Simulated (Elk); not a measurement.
Deep levels in Sr

```
Sr
1.0
     4.30120    0.00000    0.00000
    -2.15060    3.72495    0.00000
     0.00000    0.00000    7.04456
Sr
2
Direct
  0.33333 0.66667 0.25000
  0.66667 0.33333 0.75000
```

Atoms are numbered in the order listed.

The conventional cell has a = 4.301 Å, b = 4.301 Å, c = 7.045 Å, α = 90.00°, β = 90.00°, γ = 120.00°. Sr (atom 1) has 12 Sr at 4.30 to 4.31 Å as nearest neighbours.

Structure from Materials Project entry mp-139 (possibly hypothetical), not relaxed further.

Method: Elk 11.2.3 with local patches, DFT, PBE, all-electron APW+lo, Dirac cores, scalar-relativistic bands.

Numerical set-up: a Γ-centred 8×8×4 k mesh, Fermi–Dirac smearing of 0.0272 eV, R·Kmax = 8 on the mean sphere radius, lmax = 10, no spin polarisation; local orbitals for empty d or f shells were added to the species files; no run of a second program bears this one out, and levels, gaps and moments can depend on Elk's basis and start.

Levels are Kohn–Sham eigenvalues in eV below the Fermi level. Cores are solved by the Dirac equation on point nuclei, without Breit or QED terms; the bands are scalar-relativistic. These are initial-state values: measured binding energies are usually larger (except deep s levels of the heaviest atoms), while splittings and shifts carry over better.

(1) List the core levels of Sr1.

(2) What are the spin–orbit splittings of the core shells of Sr1?

## Answers

(1) 1s 15926.9, 2s 2152.6, 2p1/2 1958.54, 2p3/2 1890.13, 3s 329.36, 3p1/2 258.90, 3p3/2 248.41, 3d3/2 124.78, 3d5/2 122.95.

(2) 2p 68.4 eV, 3p 10.5 eV, 3d 1.8 eV.

The Elk run behind this (2 atoms in its input) took 2.3 min of wall time on one thread of Arm Neoverse V1. Command: `OMP_NUM_THREADS=1 elk`. The host was shared with other jobs.
